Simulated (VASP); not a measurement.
LaMnSbO:

```
La Mn Sb O
1.0
     4.32007    0.00000    0.00000
     0.00000    4.32007    0.00000
     0.00000    0.00000    9.72945
La Mn Sb O
2 2 2 2
Direct
  0.00000 0.50000 0.88575
  0.50000 0.00000 0.11425
  0.00000 0.00000 0.50000
  0.50000 0.50000 0.50000
  0.50000 0.00000 0.68878
  0.00000 0.50000 0.31122
  0.50000 0.50000 0.00000
  0.00000 0.00000 0.00000
```

The cell is a database's computed one.

Base run:

```yaml
Program: VASP 6.6.1
Functional: PBEsol
Potentials_or_basis: VASP PAW PBE potentials, release 64 (La, Mn_pv, Sb, O)
Cutoff: 520 eV
k_mesh: 8 × 8 × 4
Occupations: fermi-dirac, width 0.05 eV
Spin: collinear spin, ferromagnetic start
Starting_moments: "[0.0, 0.0, 5.0, 5.0, 0.0, 0.0, 0.0, 0.0] μB"
```

Its results: band gap on the k mesh none (metal or under the smearing width); pressure -6.8 GPa; net moment 8.43 μB per cell; site moments La +0.02; Mn +3.89; Sb -0.04; O +0.01 μB; largest force 0.984 eV/Å.

Problem. The run is repeated on the same cell with these changes: hubbard terms from none to Mn d U = 2 eV. What comes out?

Solution. Band gap on the k mesh none (metal or under the smearing width); pressure -4.4 GPa; net moment 9.37 μB per cell; site moments La +0.02; Mn +4.29; Sb -0.01; O +0.01 μB; largest force 0.385 eV/Å.

Caveats: the PAW data sets were made with another functional, which shifts forces and pressure a little; only a ferromagnetic start was run, and an antiferromagnetic order may lie lower in energy; semilocal functionals often make such compounds metallic where correlation or magnetic order opens a gap, which also shifts bond lengths (some runs).

Of two timed runs behind this (inputs of 8 atoms), the shorter took 14 min of wall time and the longer 16 min, on one MPI rank of Intel Xeon 6975P-C (Granite Rapids). Launch command: `mpirun -np 1 vasp_std > vasp.out`. The hosts were shared with other jobs, which can slow a run.
